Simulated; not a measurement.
Input and command of a plane-wave DFT calculation:

```yaml
crystal:
  lattice:
    - [3.1775921963, 0.0, 0.0]
    - [0.0, 3.0997100346, 0.0]
    - [0.0, 0.0, 4.3624085498]
  atoms:
    - { symbol: Al, position: [0.5, 0.5, 0.5] }
    - { symbol: Ga, position: [0.0, 0.0, 0.0] }
    - { symbol: "N", position: [0.5, 0.0, 0.7400513254] }
    - { symbol: "N", position: [0.0, 0.5, 0.2599486746] }
basis:
  ecutwfc: 420
kpoints:
  mp_grid: { grid: [8, 8, 6] }
hamiltonian:
  xc: lda
scf:
  occupations: { method: gaussian, width: 0.02 }
output:
  forces: true
  stress: true
  eigenvalues: true
relax:
  adjacent_minimum: "off"
  f_tol: 0.008
  max_steps: 40
  cell: { stress_tol: 0.015, fix: [a, angles] }
```

```bash
dft run input.yaml --threads 1 --pin off --max-ram 2560MiB --backend cpu --events-out ev --progress --plain --runs-dir out
```

Processor: Intel(R) Xeon(R) 6975P-C (Granite Rapids), 1 thread, on a host shared with other jobs.

Task: How long does it run, and how much memory does it take?

Result: About 49 s on 1 thread of Intel(R) Xeon(R) 6975P-C (Granite Rapids), on a shared host, peak memory 0.42 GiB. It solves 17 bands at 100 k points (the mesh reduced by the symmetry that the task leaves, which can be less than the crystal's) with about 847 plane waves (on the last cell), in 50 SCF iterations over 8 ionic steps.
